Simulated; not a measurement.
Point defect: Ru on a Ge site in GeS₂

Level of theory: DFT PBE, scalar-relativistic, plane waves, PAW. Settings: 420 eV cutoff, 2×2×2 k-mesh, Gaussian smearing of 0.01 eV, collinear spin.

Host crystal, relaxed:

```yaml
crystal:
  lattice:
    - [-2.89635, 2.89635, 4.55456]
    - [2.89635, -2.89635, 4.55456]
    - [2.89635, 2.89635, -4.55456]
  atoms:
    - { symbol: Ge, position: [0.00000, 0.00000, 0.00000] }
    - { symbol: Ge, position: [0.75000, 0.25000, 0.50000] }
    - { symbol: S, position: [0.37500, 0.34889, 0.47389] }
    - { symbol: S, position: [0.65111, 0.12500, 0.02611] }
    - { symbol: S, position: [0.87500, 0.90111, 0.52611] }
    - { symbol: S, position: [0.09889, 0.62500, 0.97389] }
```

Supercell of 48 atoms, rows in host cell vectors: 2 0 2; 0 -2 -2; 0 2 0. Atoms relax at the host's cell, keeping the symmetry that the supercell leaves at the site. The cell is small, so energies carry finite-size errors of tenths of an eV. The host's Kohn–Sham gap is 2.53 eV. Atoms are taken from and returned to the elements' standard states. Charged cells are corrected for image charges with the computed static dielectric tensor (mean 8.6) and aligned with the host's potential at far atoms (alignment terms reach 0.09 eV). No band-filling term is added, and the Fermi level counts from the host's valence band top.

Starting moments were lost in some runs.

Defect: Ru on a Ge site at (0.000, 0.000, 0.000) of the host cell.

Problem. What is the formation energy of the neutral defect?

Solution. 1.45 eV.

Problem. Does the neutral defect carry a moment, and how do its surroundings relax?

Solution. It adds no moment. The nearest neighbours before are 4 S at 2.25 Å; after relaxation the atoms near the site are 4 S at 2.21 Å; the largest move is 0.07 Å.

Problem. Charges +1, 0, -1 were computed. Which is stable where in the gap?

Solution. Among the charges computed the stable one is +1 at the valence band top, changing to 0 at 0.66 eV, changing to -1 at 1.91 eV. In charge -1 the cell has partly filled bands: a level of the defect may be part filled, the carrier may sit in the host's bands, or levels may cross between the k points, so transitions that involve it are doubtful. Levels between neighbouring charges: (+1/0) 0.66 eV, (0/-1) 1.91 eV.

Cost: 4 runs of about 2.4 core-hours in all, on Arm Neoverse N1 (shared hosts).